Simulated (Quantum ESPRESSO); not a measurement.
A run of Quantum ESPRESSO 7.5:

File pw.in:

```
&CONTROL
  calculation = 'scf'
  prefix = 'pwscf'
  outdir = './tmp'
  pseudo_dir = './pseudo'
  tprnfor = .true.
  tstress = .true.
  disk_io = 'nowf'
/
&SYSTEM
  ibrav = 0
  nat = 10
  ntyp = 3
  ecutwfc = 55
  ecutrho = 440
  nbnd = 45
  occupations = 'smearing'
  smearing = 'fd'
  degauss = 0.00367493
/
&ELECTRONS
  conv_thr = 2d-09
  electron_maxstep = 120
  mixing_beta = 0.5
/
ATOMIC_SPECIES
Ta   180.9479 Ta_pbe_v1.uspp.F.UPF
O     15.9990 O.pbe-n-kjpaw_psl.0.1.UPF
Li     6.9400 li_pbe_v1.4.uspp.F.UPF
CELL_PARAMETERS angstrom
   2.5770000000    1.4878316437    4.5943333333
  -2.5770000000    1.4878316437    4.5943333333
   0.0000000000   -2.9756632874    4.5943333333
ATOMIC_POSITIONS crystal
Ta     0.4991000000    0.4991000000    0.4991000000
Ta     0.9991000000    0.9991000000    0.9991000000
O      0.1363000000    0.7735700000    0.3807300000
O      0.7735700000    0.3807300000    0.1363000000
O      0.3807300000    0.1363000000    0.7735700000
O      0.8807300000    0.2735700000    0.6363000000
O      0.6363000000    0.8807300000    0.2735700000
O      0.2735700000    0.6363000000    0.8807300000
Li     0.2192000000    0.2192000000    0.2192000000
Li     0.7192000000    0.7192000000    0.7192000000
K_POINTS automatic
6 6 6 0 0 0
```

Potentials or basis: SSSP 1.3 efficiency PBE.

The run is started by

```bash
$ OMP_NUM_THREADS=1 pw.x -in pw.in > pw.out
```

Hardware: 1 thread of Intel(R) Xeon(R) Platinum 8259CL CPU @ 2.50GHz (Skylake/Cascade Lake) (shared host).

Q: How long does it take, and how much memory?

A: It took 4.3 min on 1 thread of Intel(R) Xeon(R) Platinum 8259CL CPU @ 2.50GHz (Skylake/Cascade Lake) (shared host), peak memory 0.83 GiB. Counts: scf iterations 11, k pools 1, bands 45, k points 32, g dense 111339.
